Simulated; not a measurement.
**TiSe: relaxation of cell and atoms with PBEsol+D3(BJ)-ATM**

Crystal: TiSe.

```
Se Ti
1.0
     4.17836    0.00000    0.00000
     0.00000    4.17836    0.00000
     0.00000    0.00000    5.98442
Se Ti
2 2
Direct
  0.00000 0.50000 0.76056
  0.50000 0.00000 0.23944
  0.00000 0.00000 0.00000
  0.50000 0.50000 0.00000
```

The cell comes from a database or a generator and needn't be the stable form of this composition.

| Quantity | Value |
| --- | --- |
| Program | unnamed code |
| Task | relaxation of cell and atoms |
| Functional | PBEsol |
| Dispersion | D3(BJ)-ATM |
| Potentials or basis | built-in PAW |
| Cutoff | 420 eV (not typed: the program's choice for these potentials) |
| k mesh | 7 × 7 × 5 |
| Occupations | fermi-dirac, width 0.05 eV |
| Spin | no spin polarisation |

```yaml
Relaxed_volume: 19.97 Å³/atom
Relaxed_cell: a = 4.097 Å, b = 4.097 Å, c = 4.758 Å, α = 90.00°, β = 90.00°, γ = 90.00°
Space_group_after_relaxing_to_0.05_Å: P4/nmm (No. 129)
Energy_gained_by_relaxing: 94.8 meV/atom
Ionic_steps: 8
Pressure_after_relaxing: 0.0 GPa
Largest_force_after_relaxing: 0.004 eV/Å
Band_gap_on_the_k_mesh: none (metal or under the smearing width)
```

Forces in eV/Å, atoms in the order of the input:
```
Se   0.000  0.000  0.004
Se   0.000  0.000 -0.004
Ti   0.000  0.000  0.000
Ti   0.000  0.000  0.000
```

Step by step:
```csv
step,energy change (eV),largest force (eV/Å),volume (Å³)
1,0.0000,0.3225,104.48
2,-0.1956,0.2259,92.30
3,-0.2793,0.1663,87.22
4,-0.3449,0.1069,83.60
5,-0.3787,0.0904,80.26
6,-0.3803,0.0907,79.74
7,-0.3812,0.0038,79.86
8,-0.3794,0.0036,79.86
```

Final structure:
```xyz
4
Lattice="4.0968 0.0000 0.0000 0.0000 4.0968 0.0000 0.0000 0.0000 4.7583" Properties=species:S:1:pos:R:3 pbc="T T T"
Se    0.0000    2.0484    3.3326
Se    2.0484    0.0000    1.4257
Ti    0.0000    0.0000    0.0000
Ti    2.0484    2.0484    0.0000
```

Levels at points of the mesh, in eV from the Fermi level:
```tsv
k point	band 25	band 26	band 27	band 28	band 29	band 30	band 31	band 32
(0.00, 0.00, 0.00)	-3.50	-3.18	-1.36	-0.12	0.37	1.33	1.78	1.78
```

It took 40 s on 2 threads of AMD EPYC 7R43 64-Core Processor (Zen 3), on a shared host, peak memory 0.49 GiB.

Caveat: the volume moved by over 15 %; the plane-wave basis is chosen anew once the cell has moved, so the energies of steps on either side of that aren't comparable; the PAW data sets come from PBE, with cores solved anew for the run's functional, which leaves a small shift of forces and pressure.
